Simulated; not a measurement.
The system is MoPt.

```xyz
2
Lattice="2.8215 0.0000 0.0000 -1.4107 2.4435 0.0000 0.0000 0.0000 4.5271" Properties=species:S:1:pos:R:3 pbc="T T T"
Pt    0.0000    1.6290    2.2635
Mo    1.4107    0.8145    0.0000
```

The cell comes from a database or a generator and needn't be the stable form of this composition.

Base run:

- Program: an electronic-structure code
- Functional: r2SCAN
- Potentials or basis: built-in PAW
- Cutoff: 500 eV (not typed: the program's choice for these potentials)
- k mesh: 11 × 11 × 6
- Occupations: fermi-dirac, width 0.05 eV
- Spin: no spin polarisation

Its results: band gap on the k mesh none (metal or under the smearing width); pressure -6.5 GPa.

Problem. After a change of settings the same cell gave: band gap on the k mesh none (metal or under the smearing width); pressure 10.5 GPa. Which change was it?
A. functional from r2SCAN to BLYP; cutoff from 500 eV (not typed: the program's choice for these potentials) to 420 eV (not typed: the program's choice for these potentials)
B. functional from r2SCAN to PBE; cutoff from 500 eV (not typed: the program's choice for these potentials) to 420 eV (not typed: the program's choice for these potentials); occupations from fermi-dirac, width 0.05 eV to gaussian, width 0.018 eV
C. functional from r2SCAN to RPBE; cutoff from 500 eV (not typed: the program's choice for these potentials) to 420 eV (not typed: the program's choice for these potentials)
D. k mesh from 11 × 11 × 6 to 8 × 8 × 5; spin from no spin polarisation to spin-orbit coupling, no magnetisation; potential files from those of the base run to others of the same set

Solution. A.

Caveats: spin-orbit coupling is left out, which moves the levels of the heavy elements; the PAW data sets come from PBE, with cores solved anew for the run's functional, which leaves a small shift of forces and pressure.

Wall time of the runs with 2 atoms in the input: PBE single point (11 runs), 2.8 to 4.5 s each; RPBE band structure, 6.9 s; BLYP band structure, 7 s; r2SCAN band structure, 19 s; r2SCAN band structure with spin-orbit coupling, 51 s. They ran on 2 threads of Intel Xeon at 2.5 GHz (Skylake/Cascade Lake). Launch command: `dft run input.yaml --threads 2 --pin off --max-ram 5632MiB --backend cpu --events-out ev --progress --plain --runs-dir out`. The times give a sense of scale, and aren't a controlled comparison. The hosts were shared with other jobs. The program was a development build.
